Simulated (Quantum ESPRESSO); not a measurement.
# La3In (Pm-3m) in Quantum ESPRESSO: notebook

The runs below take La3In through single point, equation of state, with PBE.

Program: Quantum ESPRESSO 7.5. These are calculated values, not measurements. Logs are shortened: lines on timing, memory, paths and dates and some standing lists are left out, and cuts for length are marked.

## Step 1: The structure

It takes space group Pm-3m (No. 221, cubic). The conventional cell has a = 5.110 Å, b = 5.110 Å, c = 5.110 Å, α = 90.00°, β = 90.00°, γ = 90.00°. Around La (site symmetry 4/mmm) lie 8 La at 3.61 Å and 4 In at 3.61 Å. In (site symmetry m-3m) is surrounded by 12 La at 3.61 Å.

## Step 2: Single point, PBE, 31.36 Å³/atom

pw.in reads:

```
&CONTROL
  calculation = 'scf'
  prefix = 'pwscf'
  outdir = './tmp'
  pseudo_dir = './pseudo'
  tprnfor = .true.
  tstress = .true.
  disk_io = 'nowf'
/
&SYSTEM
  ibrav = 0
  nat = 4
  ntyp = 2
  ecutwfc = 55
  ecutrho = 440
  nbnd = 32
  occupations = 'smearing'
  smearing = 'fd'
  degauss = 0.00367493
/
&ELECTRONS
  conv_thr = 8d-10
  electron_maxstep = 120
  mixing_beta = 0.5
/
ATOMIC_SPECIES
La   138.9055 La.paw.z_11.atompaw.wentzcovitch.v1.2.upf
In   114.8180 In.pbe-dn-rrkjus_psl.0.2.2.UPF
CELL_PARAMETERS angstrom
   5.0056850155    0.0000000000    0.0000000000
   0.0000000000    5.0056850155    0.0000000000
   0.0000000000    0.0000000000    5.0056850155
ATOMIC_POSITIONS crystal
La     0.5000000000    0.5000000000    0.0000000000
La     0.5000000000    0.0000000000    0.5000000000
La     0.0000000000    0.5000000000    0.5000000000
In     0.0000000000    0.0000000000    0.0000000000
K_POINTS automatic
5 5 5 0 0 0
```

Potentials or basis: SSSP 1.3 efficiency PBE.

Started as:

```console
OMP_NUM_THREADS=1 pw.x -in pw.in > pw.out
```

pw.out:

```text
This program is part of the open-source Quantum ESPRESSO suite
     for quantum simulation of materials; please cite
         "P. Giannozzi et al., J. Phys.:Condens. Matter 21 395502 (2009);
         "P. Giannozzi et al., J. Phys.:Condens. Matter 29 465901 (2017);
         "P. Giannozzi et al., J. Chem. Phys. 152 154105 (2020);
     in publications or presentations arising from this work. More details at

     file La.paw.z_11.atompaw.wentzcovitch.v1.2.upf: wavefunction(s)  6S 0P 5D 0D 4F 0F renormalized
     file In.pbe-dn-rrkjus_psl.0.2.2.UPF: wavefunction(s)  5S renormalized
     Message from routine setup:
     using ibrav=0 with symmetry is DISCOURAGED, use correct ibrav instead

     G-vector sticks info
     --------------------
     sticks:   dense  smooth     PW     G-vecs:    dense   smooth      PW
     Sum        3133    1565    437               131995    46681    6979

     Using Slab Decomposition

     bravais-lattice index     =            0
     lattice parameter (alat)  =       9.4594  a.u.
     unit-cell volume          =     846.4224 (a.u.)^3
     number of atoms/cell      =            4
     number of atomic types    =            2
     number of electrons       =        46.00
     number of Kohn-Sham states=           32
     kinetic-energy cutoff     =      55.0000  Ry
     charge density cutoff     =     440.0000  Ry
     scf convergence threshold =      8.0E-10
     mixing beta               =       0.5000
     number of iterations used =            8  plain     mixing
     Exchange-correlation= PBE
                           (   1   4   3   4   0   0   0)

     celldm(1)=   9.459374  celldm(2)=   0.000000  celldm(3)=   0.000000
     celldm(4)=   0.000000  celldm(5)=   0.000000  celldm(6)=   0.000000

     crystal axes: (cart. coord. in units of alat)
               a(1) = (   1.000000   0.000000   0.000000 )
               a(2) = (   0.000000   1.000000   0.000000 )
               a(3) = (   0.000000   0.000000   1.000000 )

     reciprocal axes: (cart. coord. in units 2 pi/alat)
               b(1) = (  1.000000  0.000000  0.000000 )
               b(2) = (  0.000000  1.000000  0.000000 )
               b(3) = (  0.000000  0.000000  1.000000 )

     PseudoPot. # 1 for La read from file:
     La.paw.z_11.atompaw.wentzcovitch.v1.2.upf
     Pseudo is Projector augmented-wave + core cor, Zval = 11.0
     Generated using ATOMPAW code
     Shape of augmentation charge: BESSEL
     Using radial grid of 1101 points,  8 beta functions with:
                l(1) =   0
                l(2) =   0
                l(3) =   1
                l(4) =   1
                l(5) =   2
                l(6) =   2
                l(7) =   3
                l(8) =   3
     Q(r) pseudized with 0 coefficients

     PseudoPot. # 2 for In read from file:
     In.pbe-dn-rrkjus_psl.0.2.2.UPF
     Pseudo is Ultrasoft + core correction, Zval = 13.0
     Generated using "atomic" code by A. Dal Corso  v.5.0.99 svn rev. 10869
     Using radial grid of 1241 points,  6 beta functions with:
                l(1) =   0
                l(2) =   0
                l(3) =   1
                l(4) =   1
                l(5) =   2
                l(6) =   2
     Q(r) pseudized with 0 coefficients

     atomic species   valence    mass     pseudopotential
     La               11.00   138.90550     La( 1.00)
     In               13.00   114.81800     In( 1.00)

     48 Sym. Ops., with inversion, found

   Cartesian axes

     site n.     atom                  positions (alat units)
         1        La     tau(   1) = (   0.5000000   0.5000000   0.0000000  )
         2        La     tau(   2) = (   0.5000000   0.0000000   0.5000000  )
         3        La     tau(   3) = (   0.0000000   0.5000000   0.5000000  )
         4        In     tau(   4) = (   0.0000000   0.0000000   0.0000000  )

     number of k points=    10  Fermi-Dirac smearing, width (Ry)=  0.0037
                       cart. coord. in units 2pi/alat
        k(    1) = (   0.0000000   0.0000000   0.0000000), wk =   0.0160000
        k(    2) = (   0.0000000   0.0000000   0.2000000), wk =   0.0960000
        k(    3) = (   0.0000000   0.0000000   0.4000000), wk =   0.0960000
        k(    4) = (   0.0000000   0.2000000   0.2000000), wk =   0.1920000
        k(    5) = (   0.0000000   0.2000000   0.4000000), wk =   0.3840000
        k(    6) = (   0.0000000   0.4000000   0.4000000), wk =   0.1920000
        k(    7) = (   0.2000000   0.2000000   0.2000000), wk =   0.1280000
        k(    8) = (   0.2000000   0.2000000   0.4000000), wk =   0.3840000
        k(    9) = (   0.2000000   0.4000000   0.4000000), wk =   0.3840000
        k(   10) = (   0.4000000   0.4000000   0.4000000), wk =   0.1280000

     Dense  grid:   131995 G-vectors     FFT dimensions: (  64,  64,  64)

     Smooth grid:    46681 G-vectors     FFT dimensions: (  45,  45,  45)

     Initial potential from superposition of free atoms

     starting charge      45.9707, renormalised to      46.0000

     negative rho (up, down):  9.646E-05 0.000E+00
     Starting wfcs are  105 randomized atomic wfcs

     Self-consistent Calculation

     iteration #  1     ecut=    55.00 Ry     beta= 0.50
     Davidson diagonalization with overlap
     ethr =  1.00E-02,  avg # of iterations =  1.2

     Threshold (ethr) on eigenvalues was too large:
     Diagonalizing with lowered threshold

     Davidson diagonalization with overlap
     ethr =  1.38E-04,  avg # of iterations =  5.4

     negative rho (up, down):  1.026E-04 0.000E+00

     total energy              =   -1519.59028931 Ry
     estimated scf accuracy    <       0.07322143 Ry

     iteration #  2     ecut=    55.00 Ry     beta= 0.50
     Davidson diagonalization with overlap
     ethr =  1.59E-04,  avg # of iterations =  4.8
[... 183 lines left out ...]
     iteration # 22     ecut=    55.00 Ry     beta= 0.50
     Davidson diagonalization with overlap
     ethr =  1.58E-11,  avg # of iterations =  6.2

     negative rho (up, down):  1.692E-04 0.000E+00

     End of self-consistent calculation

          k = 0.0000 0.0000 0.0000 (  5743 PWs)   bands (ev):

   -20.7894 -20.4212 -20.4212  -5.0961  -5.0961  -5.0961  -4.1521  -4.1521
    -4.1521  -3.6613  -3.6613  -3.6613  -1.7656  -1.7656  -1.7656  -1.7565
    -1.7565   6.0746   9.3470  11.0733  11.0733  11.1110  11.1110  11.1110
    12.8772  12.8772  12.8772  13.5547  13.9729  13.9729  13.9730  14.0344

          k = 0.0000 0.0000 0.2000 (  5806 PWs)   bands (ev):

   -20.7593 -20.4528 -20.4206  -5.0280  -5.0280  -4.9899  -4.1925  -4.1925
    -4.1793  -3.8363  -3.7191  -3.7191  -1.7653  -1.7520  -1.7499  -1.7499
    -1.7435   6.3831   9.7352  10.6786  11.2034  11.2289  11.2289  11.4668
    12.7407  12.7875  12.7875  13.4171  13.8284  13.9730  13.9738  14.0307
[... 50 lines left out ...]
          k = 0.4000 0.4000 0.4000 (  5836 PWs)   bands (ev):

   -20.5659 -20.5302 -20.5302  -5.5097  -4.9383  -4.9211  -4.9211  -3.8289
    -3.8289  -3.7107  -3.6883  -3.6883  -1.7570  -1.7558  -1.7558  -1.7353
    -1.7353   6.7228  10.6304  11.1836  11.1836  11.7918  12.1748  12.1748
    13.1340  13.1340  13.2680  13.6029  13.6318  13.8673  13.8675  13.9208

     the Fermi energy is    12.0616 ev

!    total energy              =   -1519.61949649 Ry
     estimated scf accuracy    <          2.5E-10 Ry
     smearing contrib. (-TS)   =      -0.00344169 Ry
     internal energy E=F+TS    =   -1519.61605480 Ry

     The total energy is F=E-TS. E is the sum of the following terms:
     one-electron contribution =     -51.63779338 Ry
     hartree contribution      =      57.21493203 Ry
     xc contribution           =     -87.28414729 Ry
     ewald contribution        =    -257.11600266 Ry
     one-center paw contrib.   =   -1180.79304350 Ry

     convergence has been achieved in  22 iterations

     negative rho (up, down):  1.692E-04 0.000E+00

     Forces acting on atoms (cartesian axes, Ry/au):

     atom    1 type  1   force =     0.00000000    0.00000000    0.00000000
     atom    2 type  1   force =     0.00000000    0.00000000    0.00000000
     atom    3 type  1   force =     0.00000000    0.00000000    0.00000000
     atom    4 type  2   force =     0.00000000    0.00000000    0.00000000

     Total force =     0.000000     Total SCF correction =     0.000000

     Computing stress (Cartesian axis) and pressure

     negative rho (up, down):  1.692E-04 0.000E+00
          total   stress  (Ry/bohr**3)                   (kbar)     P=       19.54
   0.00013283   0.00000000   0.00000000           19.54        0.00        0.00
   0.00000000   0.00013283   0.00000000            0.00       19.54        0.00
   0.00000000   0.00000000   0.00013283            0.00        0.00       19.54

=------------------------------------------------------------------------------=
   JOB DONE.
=------------------------------------------------------------------------------=
```

It took 3.5 min on 1 thread of INTEL XEON PLATINUM 8581C at 2.30GHz (Emerald Rapids), shared host; peak memory 1.3 GiB.

What came out:

```
Free energy            : -20675.4765 eV
Pressure               : 2.0 GPa
Band gap on the k mesh : none (metal or under the smearing width)
```

## Step 3: Single point, PBE, 32.02 Å³/atom

pw.in: that of step 2 with these lines changed.

```diff
@@ -29,5 +29,5 @@
 CELL_PARAMETERS angstrom
-   5.0056850155    0.0000000000    0.0000000000
-   0.0000000000    5.0056850155    0.0000000000
-   0.0000000000    0.0000000000    5.0056850155
+   5.0409374799    0.0000000000    0.0000000000
+   0.0000000000    5.0409374799    0.0000000000
+   0.0000000000    0.0000000000    5.0409374799
 ATOMIC_POSITIONS crystal
```

Potentials or basis: SSSP 1.3 efficiency PBE.

Started as:

```console
OMP_NUM_THREADS=1 pw.x -in pw.in > pw.out
```

It took 3.8 min on 1 thread of INTEL XEON PLATINUM 8581C at 2.30GHz (Emerald Rapids), shared host; peak memory 1.3 GiB.

Results (log left out):

| Property | Result |
| --- | --- |
| Free energy | -20675.5013 eV |
| Pressure | 1.0 GPa |
| Band gap on the k mesh | none (metal or under the smearing width) |

## Step 4: Single point, PBE, 33.36 Å³/atom

pw.in: that of step 3 with these lines changed.

```diff
@@ -29,5 +29,5 @@
 CELL_PARAMETERS angstrom
-   5.0409374799    0.0000000000    0.0000000000
-   0.0000000000    5.0409374799    0.0000000000
-   0.0000000000    0.0000000000    5.0409374799
+   5.1100000000    0.0000000000    0.0000000000
+   0.0000000000    5.1100000000    0.0000000000
+   0.0000000000    0.0000000000    5.1100000000
 ATOMIC_POSITIONS crystal
```

Started as:

```console
OMP_NUM_THREADS=1 pw.x -in pw.in > pw.out
```

Wall time 3.1 min (1 thread of INTEL XEON PLATINUM 8581C at 2.30GHz (Emerald Rapids), shared host); peak memory 1.4 GiB.

The run converged. Its results:

```
Free energy            : -20675.5077 eV
Pressure               : -0.6 GPa
Band gap on the k mesh : none (metal or under the smearing width)
```

## Step 5: Single point, PBE, 34.03 Å³/atom

pw.in: that of step 4 with these lines changed.

```diff
@@ -29,5 +29,5 @@
 CELL_PARAMETERS angstrom
-   5.1100000000    0.0000000000    0.0000000000
-   0.0000000000    5.1100000000    0.0000000000
-   0.0000000000    0.0000000000    5.1100000000
+   5.1438420459    0.0000000000    0.0000000000
+   0.0000000000    5.1438420459    0.0000000000
+   0.0000000000    0.0000000000    5.1438420459
 ATOMIC_POSITIONS crystal
```

Started as:

```console
OMP_NUM_THREADS=1 pw.x -in pw.in > pw.out
```

Run time: 2.9 min. Hardware: 1 thread of INTEL XEON PLATINUM 8581C at 2.30GHz (Emerald Rapids), shared host; peak memory 1.4 GiB.

The run converged. Its results:

```
Free energy            : -20675.4920 eV
Pressure               : -1.3 GPa
Band gap on the k mesh : none (metal or under the smearing width)
```

## Step 6: Single point, PBE, 34.69 Å³/atom

pw.in: that of step 5 with these lines changed.

```diff
@@ -29,5 +29,5 @@
 CELL_PARAMETERS angstrom
-   5.1438420459    0.0000000000    0.0000000000
-   0.0000000000    5.1438420459    0.0000000000
-   0.0000000000    0.0000000000    5.1438420459
+   5.1772445535    0.0000000000    0.0000000000
+   0.0000000000    5.1772445535    0.0000000000
+   0.0000000000    0.0000000000    5.1772445535
 ATOMIC_POSITIONS crystal
```

Potentials or basis: SSSP 1.3 efficiency PBE.

Started as:

```console
OMP_NUM_THREADS=1 pw.x -in pw.in > pw.out
```

Run time: 2.8 min. Hardware: 1 thread of INTEL XEON PLATINUM 8581C at 2.30GHz (Emerald Rapids), shared host; peak memory 1.4 GiB.

It converged, with:

```yaml
Free_energy: -20675.4653 eV
Pressure: -1.9 GPa
Band_gap_on_the_k_mesh: none (metal or under the smearing width)
```

## Step 7: Single point, PBE, 35.36 Å³/atom

pw.in: that of step 6 with these lines changed.

```diff
@@ -29,5 +29,5 @@
 CELL_PARAMETERS angstrom
-   5.1772445535    0.0000000000    0.0000000000
-   0.0000000000    5.1772445535    0.0000000000
-   0.0000000000    0.0000000000    5.1772445535
+   5.2102215226    0.0000000000    0.0000000000
+   0.0000000000    5.2102215226    0.0000000000
+   0.0000000000    0.0000000000    5.2102215226
 ATOMIC_POSITIONS crystal
```

Started as:

```console
OMP_NUM_THREADS=1 pw.x -in pw.in > pw.out
```

Wall time 3.3 min (1 thread of INTEL XEON PLATINUM 8581C at 2.30GHz (Emerald Rapids), shared host); peak memory 1.4 GiB.

Results (log left out):

```
Free energy            : -20675.4287 eV
Pressure               : -2.5 GPa
Band gap on the k mesh : none (metal or under the smearing width)
```

## Step 8: Equation of state, PBE

Potentials or basis: SSSP 1.3 efficiency PBE.

No new run: the results of the series are fitted here.

What came out:

* Equilibrium volume: 32.84 Å³/atom
* Bulk modulus: 39 GPa
* Pressure derivative of the bulk modulus: 3.9

Energy against volume, from the lowest point:
| volume (Å³/atom) | energy (meV/atom) |
| --- | --- |
| 31.357 | 7.80 |
| 32.024 | 1.60 |
| 33.358 | 0.00 |
| 34.025 | 3.92 |
| 34.693 | 10.60 |
| 35.360 | 19.76 |
